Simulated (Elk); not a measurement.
Crystal: BaF2.

```
Ba F
1.0
     4.45539    0.00000    0.00000
    -2.22770    3.85848    0.00000
     0.00000    0.00000    6.21667
Ba F
2 4
Direct
  0.66667 0.33333 0.75000
  0.33333 0.66667 0.25000
  0.33333 0.66667 0.75000
  0.66667 0.33333 0.25000
  0.00000 0.00000 0.00000
  0.00000 0.00000 0.50000
```

The cell comes from a database or a generator and needn't be the stable form of this composition.

Base run:

```yaml
Program: Elk 11.2.3 (patched build)
Functional: LDA
Potentials_or_basis: APW+lo
rgkmax: 8
k_mesh: 7 × 7 × 5
Occupations: fermi-dirac, width 0.05 eV
Spin: no spin polarisation
```

Its results: band gap on the k mesh 5.68 eV, direct.

Q: The run is repeated on the same cell with these changes: functional from LDA to PBEsol. What comes out?

A: Band gap on the k mesh 5.81 eV, direct.

Caveats: spin-orbit coupling is left out, which moves the levels of the heavy elements.

Not every run made on this cell is shown here.

Wall time of the runs with 6 atoms in the input: LDA band structure, 50 s; PBEsol band structure, 51 s. They ran on 8 threads of Arm Neoverse V2. Launch command: `OMP_NUM_THREADS=8 elk`. This isn't a like-for-like benchmark. The hosts were shared with other jobs.
